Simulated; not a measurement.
One atom moved along a line in Ti2AlC

Computed with DFT PBEsol, scalar-relativistic, plane waves, PAW. Settings: plane waves to 420 eV, k-mesh 18×18×4 (Γ-centred), Gaussian smearing 0.15 eV. No spin polarisation. Energies are free energies at this smearing, counted from the undisturbed cell; pressure is positive in compression.

The starting cell (relaxed at this level; it needn't be the usual structure):

```
Ti Al C
1.0
     3.03791    0.00000    0.00000
    -1.51895    2.63091    0.00000
     0.00000    0.00000   13.63650
Ti Al C
4 2 2
Cartesian
  0.0000 1.7539 1.1356
  1.5190 0.8770 7.9539
  1.5190 0.8770 12.5009
  0.0000 1.7539 5.6826
  0.0000 1.7539 10.2274
  1.5190 0.8770 3.4091
  0.0000 0.0000 0.0000
  0.0000 0.0000 6.8183
```

Atom 7 (C) is moved by x along the Cartesian unit vector (-0.500, -0.866, 0.000); the cell and all other atoms stay fixed. The cell is metallic on the mesh throughout.

```tsv
x (Å)	ΔE (meV/cell)	force along x on the moved atoms (eV/Å)	pressure (GPa)
-0.6000	?	?	9.7
-0.3000	782.1	5.20	2.5
0.0000	0.0	0.00	0.0
0.0750	49.0	-1.31	0.2
0.1500	195.9	-2.61	0.6
0.2250	440.5	-3.91	1.4
0.3750	1219.3	?	?
0.4500	1748.6	-7.65	5.6
0.5250	2363.7	-8.73	7.5
```

By symmetry 0.6000 repeats -0.6000, -0.4500 repeats 0.4500, 0.3000 repeats -0.3000, -0.1500 repeats 0.1500 in energy; the slope of the energy along the path changes sign there.

(1) Give the withheld values.

Answers

(1) ΔE (meV/cell) at x (Å) = -0.6000: 3056.6; force along x on the moved atoms (eV/Å) at x (Å) = -0.6000: 9.74; force along x on the moved atoms (eV/Å) at x (Å) = 0.3750: -6.45; pressure (GPa) at x (Å) = 0.3750: 3.9.

Cost: 9 runs of about 6.3 core-minutes in all, on AMD EPYC 9R45 (Zen 5) (shared hosts).